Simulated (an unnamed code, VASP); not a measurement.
# SnS2 (Berndtite-2T), level by level in two programs

```
CELL_PARAMETERS angstrom
3.68689 0.00000 0.00000
-1.84344 3.19294 0.00000
0.00000 0.00000 5.94522
ATOMIC_POSITIONS crystal
Sn 0.00000 0.00000 0.00000
S 0.66667 0.33333 0.75000
S 0.33333 0.66667 0.25000
```

Change from the starting cell: volume scaled by 1.04.

Single points on this cell with VASP 6.6.1 and the unnamed code. Each row is one pair of runs. Alike in all rows: spin: off; k mesh: 8 × 8 × 5; smearing: fermi-dirac, width 0.05 eV; VASP's potentials, cutoff: VASP PAW PBE potentials, release 64 (Sn_d, S), 520 eV.

```csv
level,"unnamed code's potentials, cutoff","gap on the k mesh at the Fermi level (eV), VASP","gap on the k mesh at the Fermi level (eV), the unnamed code","least direct gap on the mesh (eV), VASP","least direct gap on the mesh (eV), the unnamed code","pressure (GPa), VASP","pressure (GPa), the unnamed code"
PBE,"unnamed-code PAW earlier set, 770 eV",1.39,1.38,1.77,1.75,0.9,1.0
PBE,"PseudoDojo stringent (PBE files), 1388 eV",1.39,1.37,1.77,1.74,0.9,1.1
PBE,"unnamed-code PAW, 420 eV",1.39,1.37,1.77,1.74,0.9,1.0
PBE,"unnamed-code NC with PseudoDojo standard (PBE files), 980 eV",1.39,1.38,1.77,1.74,0.9,1.0
PBEsol,"unnamed-code PAW, 420 eV",1.30,1.29,1.67,1.64,-2.0,-1.9
```

Gap on the k mesh at the fermi level (eV): the two programs differ by at most 0.019; least direct gap on the mesh (eV): the two programs differ by at most 0.037; pressure (GPa): the two programs differ by at most 0.18.

Caveats: spin-orbit coupling is left out, which moves the levels of the heavy elements (some rows); this functional lacks dispersion, which binds the layers, so the pressure and a relaxed spacing across them are unreliable (some rows); an odd mesh through Γ misses points on the zone boundary, where band edges often lie (VASP); the PAW data sets were made with another functional, which shifts forces and pressure a little (VASP); odd divisions of the mesh miss points on the zone boundary, where band edges often lie, so the gap on the mesh can be too wide (unnamed code); the PAW data sets come from PBE, with cores solved anew for the run's functional, which leaves a small shift of forces and pressure (unnamed code).

Wall times: PBEsol single point in the unnamed code, 2.7 s on one thread; PBE single point in the unnamed code (4 runs), 2.7 to 5.1 s each on 1 to 2 threads. They ran on various Intel Xeon processors. The hosts were shared, and the unnamed code was a development build.
